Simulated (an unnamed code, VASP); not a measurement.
# Al36BN35 (B_N) in two plane-wave programs

Wanted: the spread between two codes on one cell, functional and k mesh. The cell is taken from a series of runs on this material, whose earlier steps may have relaxed, scaled, displaced or heated it; both programs get it as it stands.

Main program and level: unnamed code; plane waves, with VASP 6.6.1 beside it; r2SCAN.

## Step 1: The starting structure

The cell holds 72 atoms: 36 Al, 35 N and 1 B. Its edges and angles: a = 9.320 Å, b = 9.320 Å, c = 9.956 Å, α = 90.0°, β = 90.0°, γ = 120.0°. It derives from AlN (AlN (P6_3mc)). Nearest the centre at fractional (0.556, 0.444, 0.440): B72 at 0.06 Å, Al18 at 1.94 Å, Al17 at 1.96 Å, Al14 at 1.99 Å, Al30 at 1.99 Å, Al19 at 2.96 Å, N55 at 3.08 Å, N50 at 3.09 Å.

As a file:

```
Al N B
1.0
     9.31957    0.00000    0.00000
    -4.65978    8.07098    0.00000
     0.00000    0.00000    9.95648
Al N B
36 35 1
Direct
  0.22559 0.11423 0.25146
  0.11163 0.22172 0.49888
  0.22034 0.10921 0.75300
  0.11129 0.22284 0.00100
  0.22336 0.44627 0.24869
  0.11220 0.55631 0.50016
  0.22224 0.44371 0.74956
  0.11217 0.55643 0.00021
  0.22304 0.77908 0.25033
  0.11190 0.88885 0.50075
  0.22328 0.77804 0.75049
  0.11203 0.88993 0.00165
  0.55517 0.11475 0.25105
  0.43727 0.21337 0.50974
  0.55663 0.10906 0.75257
  0.44607 0.22477 0.99638
  0.55785 0.45376 0.24353
  0.43526 0.55374 0.49737
  0.55740 0.44333 0.73761
  0.44527 0.55674 0.99385
  0.55505 0.77823 0.24933
  0.44482 0.88878 0.50018
  0.55662 0.77799 0.74886
  0.44554 0.88980 0.00101
  0.88909 0.11188 0.25173
  0.77679 0.22350 0.49919
  0.88916 0.11100 0.74911
  0.77884 0.22285 0.00149
  0.88896 0.44690 0.24954
  0.79028 0.55915 0.50285
  0.89154 0.44425 0.75129
  0.77892 0.55679 0.99447
  0.88972 0.77766 0.25044
  0.77710 0.88586 0.49871
  0.89120 0.77956 0.75101
  0.77854 0.88982 0.00043
  0.21771 0.10614 0.44146
  0.11150 0.22295 0.19130
  0.22097 0.11147 0.94232
  0.11160 0.22151 0.69035
  0.21537 0.44361 0.43872
  0.11202 0.55720 0.18971
  0.22103 0.44408 0.93922
  0.11306 0.55596 0.69088
  0.22290 0.77818 0.44123
  0.11313 0.89079 0.19112
  0.22311 0.77900 0.94091
  0.11244 0.88866 0.69154
  0.55367 0.10815 0.44142
  0.44587 0.22505 0.18656
  0.55744 0.11146 0.94211
  0.44042 0.21291 0.69987
  0.44245 0.56027 0.18178
  0.55662 0.44621 0.93427
  0.44310 0.55684 0.69075
  0.55389 0.77897 0.43984
  0.44542 0.89129 0.19088
  0.55723 0.78068 0.93887
  0.44525 0.88814 0.69086
  0.88741 0.11016 0.44161
  0.77851 0.22323 0.19178
  0.88929 0.11194 0.94050
  0.77832 0.22220 0.69065
  0.89594 0.44519 0.43955
  0.78259 0.55928 0.18289
  0.89057 0.44395 0.94065
  0.78704 0.55953 0.69589
  0.89472 0.78191 0.44057
  0.77848 0.88966 0.19103
  0.89091 0.78141 0.94049
  0.77878 0.88853 0.68993
  0.55933 0.44248 0.44442
```

## Step 2: unnamed code: single point, r2SCAN

The unnamed code runs on its PAW soft_1 files.

With cell and atoms fixed, the geometry can't cause a difference; cores, projectors, grids and the points listed under the comparison can.

input.yaml

```yaml
crystal:
  checkpoint: "../qm1_M1.relax.run"
  host: checkpoint
basis:
  ecutwfc: 500
  xc_grid: 2
hamiltonian:
  xc: r2scan
  pseudopotentials: { kind: paw, paw: { folder: soft_1 } }
kpoints:
  mp_grid: { grid: [2, 2, 2], shift: [0.5, 0.5, 0.5] }
scf:
  occupations: { method: fermi_dirac, width: 0.01 }
  max_iter: 80
output:
  forces: true
  eigenvalues: true
  charged_corrections: { defect_position: [0.555556, 0.444444, 0.440398] }
checkpoint:
  read: "../qm1_M1.relax.run"
  write: "../qm1_M1.point_neutral.run"
  compress: false
  write_wavefunctions: false
  write_every: 100000
```

Launch:

```console
dft run input.yaml --threads 4 --pin off --max-ram 7536MiB --backend cpu --events-out ev --progress --plain --runs-dir out
```

Numbers of over 12 decimals in the logs are rounded to 6 here.

What it wrote:

```text
Warning: checkpoint.read: spin treatment differs: saved collinear, current unpolarized; the saved charge density seeds this run and the saved magnetisation is not carried: this deck is unpolarised; the saved density holds an absolute magnetisation of 1.2e0 μB; saved orbitals and DFT+U occupations are not carried; the saved kinetic-energy density and PAW projector densities are carried summed over spin
checkpoint.read: the saved state was converged at a total charge of -1 e, and this run's is 0 e: a saved density that it takes is scaled to its electron count
crystal.checkpoint: the structure is that of <dir>, a `relax` run, at its step 7: its result, under r2scan at a charge of -1 e; 72 atoms read, 0 with a starting moment; this deck's charge is 0 e; crystal.structure_sha256 for this input is
Engine: dft, aarch64-unknown-linux-gnu
Pseudopotentials: kind: paw
Pseudopotential: Al, paw, valence charge 3, recommended cutoff 500 eV (meta_gga), soft_1/Al.paw
Pseudopotential: N, paw, valence charge 5, recommended cutoff 500 eV (meta_gga), soft_1/N.paw
Pseudopotential: B, paw, valence charge 3, recommended cutoff 500 eV (meta_gga), soft_1/B.paw
Functional definition: r2SCAN
  parameter k0 = 0.174
  parameter k1 = 0.065
  parameter a1 = 4.9479
  exchange = r2scan_x(k0 = k0, k1 = k1, a1 = a1)
  correlation = r2scan_c
Crystal: 72 atoms, lattice volume = 748.907 Å³
Basis set: ecut = 500 eV, 18913 PW (Γ), exchange–correlation on 144×144×150 points (8 copies of the dense FFT grid, shifted against one another)
Bands: 215, of which v1, the nominal top of the filled ones, is band 143 counted from 1 (142 counted from 0)
Symmetry: 1 space group operations
Space group: P1 (ITA 1), of the structure as read, at distance tolerance 9.1e-5 Å
k-points: 4 of 8 (time reversal used)
Non-local potential: Al, projectors of the file, l = 0: 2, l = 1: 2, l = 2: 1
Non-local potential: N, projectors of the file, l = 0: 2, l = 1: 2, l = 2: 1
Non-local potential: B, projectors of the file, l = 0: 2, l = 1: 2, l = 2: 1
PAW form: soft (Blöchl's): semilocal exchange-correlation on the pseudo side does not see the compensation charge
PAW frozen core: Al, regenerated for the run's functional (the file was generated under x = pbe(κ = 0.804, μ = 0.219515), c = pbe(β = 0.066725))
PAW frozen core: N, regenerated for the run's functional (the file was generated under x = pbe(κ = 0.804, μ = 0.219515), c = pbe(β = 0.066725))
PAW frozen core: B, regenerated for the run's functional (the file was generated under x = pbe(κ = 0.804, μ = 0.219515), c = pbe(β = 0.066725))
PAW one-centre angular grid: Al, 302 points (default); XC on 160 Gauss nodes
PAW one-centre angular grid: N, 302 points (default); XC on 160 Gauss nodes
PAW one-centre angular grid: B, 302 points (default); XC on 223 of its mesh's 2233 points in the sphere
Initial density: read from a saved state, or passed on in memory by an earlier SCF of this step, an earlier step, the calling program or the single point that the run made first
Initial wavefunctions: pseudopotential atomic-orbital guess
Functional: x = r2scan, c = r2scan; τ floored in thin density (d = 2e-4 eV/Å³)
iter 1 solved again at ethr=8.36e-4 eV; its pass at ethr=3.10e-3 eV (dr2=2.39e0 eV) is discarded
SCF iter   1: F=—  HF=-33189.284844 eV  |F-HF|=—  |Δ(HF+E_count)|=         —  Δρ=9.92e-3  dr2=2.39e0  dr2_τ=2.87e-2  ethr=8.36e-4  ⟨swp⟩=6.2  Hψ=5087  notcnv=0
preconditioner: auto → Resta (q_TF=auto, 2.324 Å⁻¹)  ε∞=3.7  [insulator: Δε(μ)=0.069 eV  Ē_g=14.093 eV  σ=0.010 eV  W_gap=0.94  n_scr=144 (ndim 8)  ℏωp=22.9 eV  f_vac=0.000  D(μ)=5.03/eV (n_scr^D=20)  ε∞_Penn≈3.7]
SCF iter   2: F=—  HF=-33188.724305 eV  |F-HF|=—  |Δ(HF+E_count)|=   5.61e-1  Δρ=3.92e-3  dr2=2.39e-1  dr2_τ=1.82e-2  ethr=8.36e-4  ⟨swp⟩=3.5  Hψ=1623  notcnv=0  defer=126
SCF iter   3: F=—  HF=-33188.682054 eV  |F-HF|=—  |Δ(HF+E_count)|=   4.23e-2  Δρ=2.42e-3  dr2=5.37e-2  dr2_τ=2.75e-3  ethr=8.36e-5  ⟨swp⟩=3.0  Hψ=1466  notcnv=0  defer=254
SCF iter   4: F=—  HF=-33188.680222 eV  |F-HF|=—  |Δ(HF+E_count)|=   1.83e-3  Δρ=2.43e-3  dr2=5.03e-2  dr2_τ=1.85e-3  ethr=1.88e-5  ⟨swp⟩=2.5  Hψ=1077  notcnv=0  defer=58
automatic band count: iteration 4 solves 166 bands in place of 215: the levels show a gap, and the empty bands left out lie too high to hold charge; the band table lists the bands solved (type scf.n_extra_bands for more)
SCF iter   5: F=—  HF=-33188.677027 eV  |F-HF|=—  |Δ(HF+E_count)|=   3.19e-3  Δρ=5.92e-4  dr2=2.65e-3  dr2_τ=2.42e-4  ethr=1.76e-5  ⟨swp⟩=2.0  Hψ=1072  notcnv=0  defer=58
SCF iter   6: F=—  HF=-33188.677052 eV  |F-HF|=—  |Δ(HF+E_count)|=   2.41e-5  Δρ=2.27e-4  dr2=4.42e-4  dr2_τ=3.50e-5  ethr=9.26e-7  ⟨swp⟩=2.0  Hψ=1038  notcnv=0  defer=58
[...]
atom  24  N     -0.08836307     0.02382044    -0.14223380
  atom  25  Al     0.38579666    -0.25801206    -0.24938718
  atom  26  Al     0.24749380    -1.30658597     0.96680574
  atom  27  N     -0.22436602     0.44341161    -0.08635419
  atom  28  N     -0.05665590     0.32573028     0.89156497
  atom  29  Al     0.20555334    -0.08716435     0.09089652
  atom  30  Al    -0.02357124     0.05627102    -0.43572101
  atom  31  N     -0.08897478     0.02937776     0.10838341
  atom  32  N     -0.08535010     0.39445080    -0.48703241
  atom  33  Al    -0.17354826     0.58085519    -1.58533182
  atom  34  Al    -1.63006380     0.61497668     0.04306144
  atom  35  B      0.12911557    -0.14993127    -0.07109132
  atom  36  N      0.21026325    -0.14555063     0.45107500
  atom  37  Al     0.07925085    -0.14474724     0.82687327
  atom  38  Al    -0.06728511     0.03902638    -0.07140585
  atom  39  N      0.05157938    -0.03764849     0.00243320
  atom  40  N      0.48045212    -0.20735204    -0.59745760
  atom  41  Al    -0.02822878     0.17011854    -0.32220543
  atom  42  Al    -0.26688335    -0.14961474     0.21818669
  atom  43  N      0.38325164    -0.39684842     0.02253600
  atom  44  N     -0.04137251     0.08491506     0.17692317
  atom  45  Al     0.06358530     0.36271281     0.14842142
  atom  46  Al    -0.06447329    -0.02447887    -0.08972597
  atom  47  N      0.03171503    -0.14810143    -0.03524364
[...]
atom  65  Al     0.05767061     0.24599546    -0.42381619
  atom  66  Al    -0.13948584     0.42998125     0.16741629
  atom  67  N     -0.38834229    -0.47231021    -0.03375791
  atom  68  N     -0.01536896    -0.09127984     0.18780186
  atom  69  Al    -0.00950353     0.28198343     0.15344959
  atom  70  Al    -0.02902919     0.07307411    -0.07802037
  atom  71  N      0.06566345    -0.14349431     0.02282451
  atom  72  N     -0.02280266    -0.13922742    -0.13388658
  max |Σ_I F_I| component: 2.74e-3 eV/Å
--- Band table (eV) ---
  k-point 0: bands = [... 139 lower, 6.5484, 6.6390, 7.6208, 7.8159, 7.9159, 12.7985, 12.8474, 13.0509, ... 19 higher]
  k-point 1: bands = [... 139 lower, 6.5528, 6.6394, 7.6181, 7.8164, 7.9174, 12.8039, 12.8502, 13.0480, ... 19 higher]
  k-point 2: bands = [... 139 lower, 6.6395, 6.6545, 7.7763, 7.8555, 7.9621, 12.5507, 12.7380, 12.9443, ... 19 higher]
  k-point 3: bands = [... 139 lower, 6.6365, 6.6515, 7.7921, 7.8439, 7.9578, 12.5463, 12.7595, 12.9434, ... 19 higher]
```

Run time: 1.9 min. Hardware: 4 threads of Arm Neoverse N1, shared host; peak memory 3.9 GiB.

## Step 3: VASP: single point, r2SCAN

The same cell, functional, mesh and smearing now go to VASP, with its own data sets.

Lines of VASP's logs that name or quote its potential files are left out.

INCAR

```
SYSTEM = Al36BN35
PREC = Accurate
ENCUT = 580
EDIFF = 1E-06
NELM = 120
ISMEAR = -1
SIGMA = 0.01
LREAL = Auto
ALGO = Normal
METAGGA = R2SCAN
LASPH = .TRUE.
NBANDS = 200
LORBIT = 11
LWAVE = .FALSE.
LCHARG = .FALSE.
ISIF = 2
ISYM = 0
GGA_COMPAT = .FALSE.
LMIXTAU = .TRUE.
KPAR = 4
```

POSCAR

```
Al36BN35
1.0
    9.3195655359      0.0000000860      0.0000000000
   -4.6597828424      8.0709804634      0.0000000000
    0.0000000000      0.0000000000      9.9564777190
Al N B
36 35 1
Direct
    0.2255858382      0.1142291838      0.2514574476
    0.1116341560      0.2217167135      0.4988800847
    0.2203418802      0.1092091391      0.7529985061
    0.1112909955      0.2228369631      0.0009955993
    0.2233580380      0.4462747663      0.2486917030
    0.1122045266      0.5563096731      0.5001569546
    0.2222380807      0.4437076184      0.7495574703
    0.1121731232      0.5564314868      0.0002113238
    0.2230419970      0.7790759725      0.2503259044
    0.1119015418      0.8888452476      0.5007543304
    0.2232801384      0.7780393620      0.7504856602
    0.1120321701      0.8899260110      0.0016508601
    0.5551698073      0.1147499684      0.2510489157
    0.4372746621      0.2133685179      0.5097354725
    0.5566276097      0.1090584972      0.7525681363
    0.4460663659      0.2247720253      0.9963771293
    0.5578521060      0.4537629593      0.2435337359
    0.4352557090      0.5537389169      0.4973740467
    0.5573962045      0.4433289512      0.7376101319
    0.4452748891      0.5567421589      0.9938474875
    0.5550537143      0.7782347825      0.2493276619
    0.4448180785      0.8887800097      0.5001761898
    0.5566186095      0.7779857594      0.7488617186
    0.4455387308      0.8897986818      0.0010118404
    0.8890859536      0.1118807784      0.2517287784
    0.7767855364      0.2235039112      0.4991945101
    0.8891595210      0.1110000971      0.7491138436
    0.7788410187      0.2228485058      0.0014856098
    0.8889592289      0.4468993148      0.2495426299
    0.7902757146      0.5591530039      0.5028507550
    0.8915384151      0.4442539435      0.7512908991
    0.7789238705      0.5567898247      0.9944654168
    0.8897232439      0.7776568151      0.2504364441
    0.7770988718      0.8858645829      0.4987135166
    0.8912030032      0.7795630785      0.7510119978
    0.7785403013      0.8898216927      0.0004309045
    0.2177143866      0.1061399983      0.4414594073
    0.1115014628      0.2229468396      0.1913007991
    0.2209665258      0.1114713598      0.9423243585
    0.1116035437      0.2215085439      0.6903523167
    0.2153730465      0.4436056673      0.4387180383
    0.1120154987      0.5571963369      0.1897114166
    0.2210252981      0.4440779290      0.9392185560
    0.1130591771      0.5559600460      0.6908843368
    0.2228987741      0.7781758740      0.4412312353
    0.1131349617      0.8907903019      0.1911151727
    0.2231101056      0.7789990624      0.9409056317
    0.1124413950      0.8886594859      0.6915441360
    0.5536655771      0.1081468179      0.4414221891
    0.4458721143      0.2250528681      0.1865619617
    0.5574405034      0.1114638921      0.9421057847
    0.4404215076      0.2129094751      0.6998670695
    0.4424487618      0.5602736842      0.1817816841
    0.5566167170      0.4462055896      0.9342689147
    0.4431027909      0.5568392500      0.6907538134
    0.5538941462      0.7789652731      0.4398440474
    0.4454164802      0.8912909477      0.1908837443
    0.5572275658      0.7806831155      0.9388665031
    0.4452475921      0.8881357164      0.6908621547
    0.8874081161      0.1101621528      0.4416103000
    0.7785120657      0.2232323117      0.1917812751
    0.8892944519      0.1119412897      0.9404979625
    0.7783212296      0.2221981265      0.6906469579
    0.8959366080      0.4451871339      0.4395451671
    0.7825938256      0.5592849460      0.1828887496
    0.8905668448      0.4439510761      0.9406522640
    0.7870351194      0.5595335940      0.6958923827
    0.8947199859      0.7819114638      0.4405745699
    0.7784772898      0.8896596537      0.1910251303
    0.8909127137      0.7814053028      0.9404882768
    0.7787781197      0.8885309839      0.6899340867
    0.5593296263      0.4424816610      0.4444152327
```

KPOINTS

```
Points of the shifted mesh
8
Reciprocal
 0.2500000000  0.2500000000  0.2500000000 1
 0.2500000000  0.2500000000  0.7500000000 1
 0.2500000000  0.7500000000  0.2500000000 1
 0.2500000000  0.7500000000  0.7500000000 1
 0.7500000000  0.2500000000  0.2500000000 1
 0.7500000000  0.2500000000  0.7500000000 1
 0.7500000000  0.7500000000  0.2500000000 1
 0.7500000000  0.7500000000  0.7500000000 1
```

The projector-augmented-wave data sets are Al, N and B (PBE family, release 64).

Launch:

```console
mpirun -np 8 vasp_std
```

What it wrote:

```text
[banner, memory and clock lines left out]
running    8 mpi-ranks, on    1 nodes
[...]
|                                                                             |
|           W    W    AA    RRRRR   N    N  II  N    N   GGGG   !!!           |
|           W    W   A  A   R    R  NN   N  II  NN   N  G    G  !!!           |
|           W    W  A    A  R    R  N N  N  II  N N  N  G       !!!           |
|           W WW W  AAAAAA  RRRRR   N  N N  II  N  N N  G  GGG   !            |
|           WW  WW  A    A  R   R   N   NN  II  N   NN  G    G                |
|           W    W  A    A  R    R  N    N  II  N    N   GGGG   !!!           |
|                                                                             |
|     For optimal performance we recommend to set                             |
|       NCORE = 2 up to number-of-cores-per-socket                            |
|     NCORE specifies how many cores store one orbital (NPAR=cpu/NCORE).      |
|     This setting can greatly improve the performance of VASP for DFT.       |
[...]
|               ----> ADVICE to this user running VASP <----                  |
|                                                                             |
|     You enforced a specific xc type in the INCAR file but a different       |
|     [... a line on the potential file left out ...]
|     I HOPE YOU KNOW WHAT YOU ARE DOING!                                     |
|                                                                             |

 LDA part: xc-table for (None), standard interpolation
 POSCAR, INCAR and KPOINTS ok, starting setup
[...]
entering main loop
       N       E                     dE             d eps       ncg     rms          rms(c)
DAV:   1     0.111726401814E+04    0.11173E+04   -0.14627E+05  3200   0.146E+03
DAV:   2    -0.690567297878E+03   -0.18078E+04   -0.17264E+04  4000   0.293E+02
DAV:   3    -0.832603603728E+03   -0.14204E+03   -0.14082E+03  3896   0.879E+01
DAV:   4    -0.834783330193E+03   -0.21797E+01   -0.21730E+01  3832   0.115E+01
[...]
DAV:  21    -0.681778170670E+03   -0.35599E-04   -0.41031E-05  3384   0.200E-02    0.143E-02
DAV:  22    -0.681778172126E+03   -0.14566E-05   -0.46153E-06  3392   0.776E-03    0.106E-02
DAV:  23    -0.681778171723E+03    0.40306E-06   -0.32553E-06  2600   0.558E-03
   1 F= -.68177817E+03 E0= -.68177656E+03  d E =-.321748E-02
```

Parts of OUTCAR (step 3):

```text
 POSITION                                       TOTAL-FORCE (eV/Angst)
 -----------------------------------------------------------------------------------
      1.57008      0.92194      2.50363        -0.324687     -0.260186     -0.355750
      0.00723      1.78947      4.96709        -0.459984     -0.016212      0.146660
      1.54460      0.88142      7.49721        -0.140191     -0.086163      0.138194
     -0.00119      1.79851      0.00991        -0.092454     -0.011198     -0.069392
      0.00206      3.60187      2.47609        -0.210683     -0.036513     -0.262010
     -1.54658      4.48996      4.97980        -0.015982      0.168080      0.133711
      0.00358      3.58116      7.46295        -0.292431     -0.247504      0.118727
     -1.54745      4.49095      0.00210        -0.024548      0.068271     -0.062822
     -1.55167      6.28791      2.49236         0.057460     -0.070516     -0.132927
     -3.09895      7.17385      4.98575         0.371810     -0.210677      0.323326
     -1.54462      6.27954      7.47219         0.038683     -0.022692      0.070449
     -3.10277      7.18258      0.01644         0.010933     -0.019556     -0.090455
      4.63923      0.92614      2.49956         0.384694     -0.260438     -0.250248
      3.08096      1.72209      5.07517         0.247781     -1.309317      0.973905
[...]
-----------------------------------------------------------------------------------
    total drift:                               -0.009786     -0.001302     -0.095894

  FREE ENERGIE OF THE ION-ELECTRON SYSTEM (eV)
  ---------------------------------------------------
  free  energy   TOTEN  =      -681.7781717231 eV

  energy  without entropy=     -681.7749542475  energy(sigma->0) =     -681.77656299
```

The run ends at a pressure of 2.07 GPa, with forces up to 1.7 eV/Å.

## Step 4: Side by side

Known differences besides the potentials themselves: VASP keeps PBE cores, the unnamed code makes them for the functional; the cutoff is 500 eV in the unnamed code and 580 eV in VASP (PREC = Accurate, projectors in real space). Total energies have different zeros and are not compared.

Compared:

```csv
quantity,unnamed code,VASP,difference
gap on the k mesh (eV),0.060,0.060,0.000
```

Forces on 9 of the 72 atoms, those with the largest forces and the largest differences (eV/Å; atoms numbered as in POSCAR):

```csv
atom,"unnamed code x, y, z","VASP x, y, z"
Al3,"-0.140, -0.087, 0.126","-0.140, -0.086, 0.138"
Al14,"0.247, -1.307, 0.967","0.248, -1.309, 0.974"
Al17,"-0.174, 0.581, -1.585","-0.172, 0.580, -1.587"
Al18,"-1.630, 0.615, 0.043","-1.626, 0.614, 0.039"
Al19,"0.079, -0.145, 0.827","0.079, -0.146, 0.845"
Al28,"0.036, -0.012, -0.078","0.034, -0.009, -0.065"
Al30,"1.529, 0.228, 0.375","1.529, 0.232, 0.378"
N50,"-0.057, 0.326, 0.892","-0.057, 0.330, 0.900"
N67,"-0.524, -0.159, -0.602","-0.528, -0.160, -0.611"
```

The forces differ by 3.6 meV/Å r.m.s., which is 1.2 % of the r.m.s. force of 0.312 eV/Å (both taken over all components). A gap on the mesh is an upper bound, since the band edges may lie between its points.

## Step 5: Summary of results

- r.m.s. force difference (single point, r2SCAN): 1.2 % of the r.m.s. force

The r.m.s. force difference is 1.2 % of the r.m.s. force (single point, r2SCAN), within the 3 % picked in this series as the mark of a large difference. Such differences can come from data sets, numerical settings and the points named under the comparisons, not from the functional's error against experiment.

[Lines on the potential files, build, host, timing and source positions are cut from VASP's logs without a mark.]

[Logs are printed without paths, hosts, clocks, repeated set-up lines and the standing remarks that a program may print on its own settings, such as how far it seeks lower states.]

[Hosts, paths, dates, database ids (printed as entryN), source tags and the programs' standing remarks are cut or masked in the printed files.]

[VASP runs that did not converge can be left out without a line of their own.]
